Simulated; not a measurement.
## MnPt$_{3}$: a faulty run and its cure

Someone meant to compute MnPt$_{3}$ with PBEsol, plane waves and PAW and wrote this input.

```yaml
crystal:
  lattice:
    - [3.897, 0.0, 0.0]
    - [0.0, 3.897, 0.0]
    - [0.0, 0.0, 3.897]
  atoms:
    - { symbol: Mn, position: [0.0, 0.0, 0.0], spin: 4.11 }
    - { symbol: Pt, position: [0.0, 0.5, 0.5], spin: 0.16 }
    - { symbol: Pt, position: [0.5, 0.0, 0.5], spin: 0.16 }
    - { symbol: Pt, position: [0.5, 0.5, 0.0], spin: 0.16 }
basis:
  ecutwfc: 420
kpoints:
  mp_grid: { grid: [12, 12, 12] }
hamiltonian:
  xc: pbe96
scf:
  occupations: { method: gaussian, width: 0.1 }
output:
  forces: true
  stress: true
  eigenvalues: true
  populations: true
magnetization:
  spin_polarized: true
```

Command:

```bash
dft run input.yaml --threads 1 --pin off --max-ram 2560MiB --backend cpu --events-out ev --progress --plain --runs-dir out
```

From the log:

```text
Error: YAML parse error: error: line 16 column 7: hamiltonian.xc: unknown variant `pbe96`, expected one of `lda`, `lda-pw`, `pw92`, `pbe`, `pbesol`, `rpbe`, `revpbe`, `blyp`, `pbe0`, `revpbe0`, `b3lyp`, `b3lyp5`, `hse06`, `wpbeh`, `hiss`, `lc_wpbe`, `cam_b3lyp`, `hf`, `r2scan`, `r2scanh`, `r2scan0`, `r2scan50`
  --> <input>:16:7
   |
14 |   mp_grid: { grid: [12, 12, 12] }
15 | hamiltonian:
16 |   xc: pbe96
   |       ^ hamiltonian.xc: unknown variant `pbe96`, expected one of `lda`, `lda-pw`, `pw92`, `pbe`, `pbesol`, `rpbe`, `revpbe`, `blyp`, `pbe0`, `revpbe0`, `b3lyp`, `b3lyp5`, `hse06`, `wpbeh`, `hiss`, `lc_wpbe`, `cam_b3lyp`, `hf`, `r2scan`, `r2scanh`, `r2scan0`, `r2scan50`
17 | scf:
18 |   occupations: { method: gaussian, width: 0.1 }
   |
```

Problem. Which fault does the input hold?
A. An atom listed twice
B. An unconverged density accepted at the iteration limit
C. A functional's name that the program doesn't know
D. A total moment locked at a wrong value
E. Two atoms' positions swapped

Solution. C. The name isn't in the program's list. The cure is a listed name.

Fix (which also takes the starting moments of the reference run):

```diff
 crystal:
   atoms:
-    - { symbol: Mn, position: [0.0, 0.0, 0.0], spin: 4.11 }
-    - { symbol: Pt, position: [0.0, 0.5, 0.5], spin: 0.16 }
-    - { symbol: Pt, position: [0.5, 0.0, 0.5], spin: 0.16 }
-    - { symbol: Pt, position: [0.5, 0.5, 0.0], spin: 0.16 }
+    - { symbol: Mn, position: [0.0, 0.0, 0.0], spin: 4.1 }
+    - { symbol: Pt, position: [0.0, 0.5, 0.5], spin: 0.13 }
+    - { symbol: Pt, position: [0.5, 0.0, 0.5], spin: 0.13 }
+    - { symbol: Pt, position: [0.5, 0.5, 0.0], spin: 0.13 }
 hamiltonian:
-  xc: pbe96
+  xc: pbesol
```

The mended run converges, with no gap, site moments (μB) Mn +3.73, Pt +0.15 (×3).

The mended run took 30 s on 1 thread of Intel(R) Xeon(R) Platinum 8124M CPU @ 3.00GHz (Skylake/Cascade Lake), with other jobs on the host, peak memory 0.64 GiB.